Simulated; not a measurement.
**Does relaxation matter for the field gradients of CaF2 with Cl replacing F?**

Start: a supercell of CaF2 (fluorite type, Fm-3m) built from a refined structure from the COD, with all atoms left at the host's positions.

Space group F-43m (No. 216); a = 10.9240 Å.

```
site  Wyckoff  site symmetry       x       y       z
 Ca1      16e            .3m  0.3750  0.1250  0.3750
 Ca4      16e            .3m  0.8750  0.8750  0.6250
  Cl       4a           -43m  0.5000  0.0000  0.5000
 F10      24g           2.mm  0.7500  0.0000  0.7500
 F16       4b           -43m  0.0000  0.5000  0.0000
 F17       4d           -43m  0.7500  0.7500  0.7500
 F18      24f           2.mm  0.0000  0.7500  0.0000
 F24       4c           -43m  0.2500  0.2500  0.2500
```

One atom of each set is listed; the run and its k-mesh use a cell of 24 atoms with edges of 7.72, 7.72, 7.72 Å.

Computed with an electronic-structure code: DFT, PBE, plane waves and PAW, scalar-relativistic, 420 eV cutoff, Γ-centred 3×3×3 k-points, Fermi–Dirac smearing 0.01 eV.

The largest force at the start is 2.9 eV/Å. Relaxing the ions at fixed cell moves them by 0.141 Å at most (atom 2, Ca) and 0.071 Å rms.

```json
{"site": "Ca1", "moved (Å)": "0.141", "first shell before": "1 Cl at 2.37 Å, 7 F at 2.37 Å", "first shell after": "7 F at 2.22–2.46 Å, 1 Cl at 2.51 Å", "V_zz before (10²¹ V/m²)": "-1.85", "η before": "0.00"}
{"site": "Cl", "moved (Å)": "0.000", "first shell before": "4 Ca at 2.37 Å", "first shell after": "4 Ca at 2.51 Å", "V_zz before (10²¹ V/m²)": "0.00", "η before": "–"}
{"site": "F10", "moved (Å)": "0.029", "first shell before": "4 Ca at 2.37 Å", "first shell after": "4 Ca at 2.30–2.39 Å", "V_zz before (10²¹ V/m²)": "-0.071", "η before": "0.48"}
{"site": "F18", "moved (Å)": "0.076", "first shell before": "4 Ca at 2.37 Å", "first shell after": "4 Ca at 2.32–2.46 Å", "V_zz before (10²¹ V/m²)": "-0.24", "η before": "0.71"}
```

Q: How do the gradients change?

A: 

```tsv
site	V_zz after	η after	change of V_zz
Ca1	-1.59	0.00	+0.26
Cl	0.00	–	0.00
F10	0.59	0.40	+0.66
F18	-0.97	0.51	-0.73
```

The largest change of V_zz is on F18, from -0.24 to -0.97. In per cent, |V_zz| changes by -14 on Ca (all sites that start above 0.5). On F18 V_xx and V_yy change places (or their axes turn by over 50°), so the two values of η hide a larger change. V_zz changes sign on F10 (same axis). Other sites with |V_zz| of 0.02 or less aren't listed.

The defect repeats with the cell of 24 atoms, so it feels its images: sites between two images don't show the values beside a lone defect, and zeros or small values of η there can come from the images' arrangement.
Before: The cell keeps the host's lattice, where the PBE pressure is 8 GPa. The neighbours have not yet relaxed around the defect (largest force 2.9 eV/Å), so a real crystal will differ.
After: The relaxation keeps the site symmetry -43m of the start, so the impurity can't leave its site; a start off the site could end lower. The cell keeps the host's lattice, where the PBE pressure is 7 GPa.

Timing: of two timed runs behind this (inputs of 24 atoms), the shorter needed 21 s of wall time and the longer 63 s, on one thread of Arm Neoverse V2. Launch command: `dft run input.yaml --threads 1 --pin off --max-ram 2560MiB --backend cpu --events-out ev --progress --plain --runs-dir out`. The machines were shared, and the program was a development build.
